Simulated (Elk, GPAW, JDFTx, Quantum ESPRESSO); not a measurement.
**One calculation of AlN, 4 ways**

```
CELL_PARAMETERS angstrom
0.00000 2.18399 2.18399
2.18399 0.00000 2.18399
2.18399 2.18399 0.00000
ATOMIC_POSITIONS crystal
Al 0.00000 0.00000 0.00000
N 0.25000 0.25000 0.25000
```

Measurements of this composition are mostly on another form, of space group No. 186.

Alike in all runs: task single point; functional PBE; k mesh 10 × 10 × 10; occupations fermi-dirac, width 0.05 eV; no spin polarisation; no spin-orbit coupling. Pressure is positive in compression and, in plane waves, holds the error of the finite cutoff.

```csv
program and potentials,plane-wave cutoff (eV),notes,band gap (eV),pressure (GPa)
"Quantum ESPRESSO, SSSP 1.3 efficiency PBE",816,-,?,?
"Elk, all-electron APW+lo",-,-,3.32,-
"GPAW, GPAW PAW data sets (gpaw-data 1.2.1)",800,-,3.31,5.77
"JDFTx, PseudoDojo-SR-PBE-0.5-standard",1143,-,3.32,4.49
```

Question: Estimate from the other rows what the run with Quantum ESPRESSO, SSSP 1.3 efficiency PBE gave.

Answer: Band gap 3.32 eV; pressure 4.99 GPa. The other rows, which needn't bracket it: band gap 3.31 to 3.32; pressure 4.49 to 5.77.

Time and hardware: 4 timed runs behind this (inputs of 2 atoms), on 1 to 2 threads of various AMD EPYC, Arm Neoverse and Intel Xeon processors. For example: PBE single point in GPAW, 11 s on one thread. The hosts were shared, so the times are rough. Quantum ESPRESSO was version 7.5.
